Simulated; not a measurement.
AuSb$_{2}$ under pressure: fit and missing row

AuSb$_{2}$, Fm-3m, a = 6.881 Å. The structure is a COD entry; whether it is the stable form wasn't checked. The program: PBE, PAW, 420 eV, Γ-centred 10×10×10 mesh on 3 atoms, Gaussian smearing 0.10 eV; no spin polarisation. Cell and atoms are relaxed at each pressure, and no other structure is tried, so the rows at high pressure may lie past a change of phase.

```tsv
V (Å³/atom)	P (GPa)
19.038	60.01
21.468	30.00
?	14.98
24.833	7.99
26.142	2.98
27.153	0.00
28.482	-3.03
```

Problem. Take V0 = 27.153 Å³/atom, fit the third-order Birch–Murnaghan form to the other rows, and predict the missing volume.

Solution. With the Eulerian strain f = ½[(V0/V)^(2/3) − 1] and y = P/[3f(1 + 2f)^(5/2)], the form is the line y = B0 + 1.5 B0 (B0′ − 4) f. Rows (f, y): 0.13353, 82.9; 0.08477, 79.7; 0.03068, 74.8; 0.01281, 72.8; -0.01568, 69.8. Means f = 0.04922, y = 76.000; Σ(Δf)² = 0.01425, ΣΔfΔy = 1.254; the slope is their ratio. y = 71.67 + 88.01 f GPa, so B0 = 71.7 GPa and B0′ = 4 + 2 × (88.01)/(3 × 71.67) = 4.82. P = 14.98 GPa is met at f = 0.05133 (y = 76.19), so V = V0 (1 + 2f)^(−3/2) = 23.450 Å³/atom. The run gave 23.473 Å³/atom, so the fit is 0.023 Å³/atom too low, within twice the rms miss on the fitted rows (0.017 Å³/atom).

The mesh isn't the same in all rows (10×10×10, 12×12×12). Spin–orbit coupling is left out, which can shift energies with elements as heavy as these.

Cost: 7 of the runs behind this (inputs of 3 atoms) needed 16 to 28 s of wall time each (median 23 s), on one thread of Arm Neoverse V1 (where recorded). Of these: PBE cell relaxation, 28 s. Launch command of the longest: `dft run input.yaml --threads 1 --pin off --max-ram 2560MiB --backend cpu --events-out ev --progress --plain --runs-dir out`. Some hosts were shared with other jobs. The program was a development build.
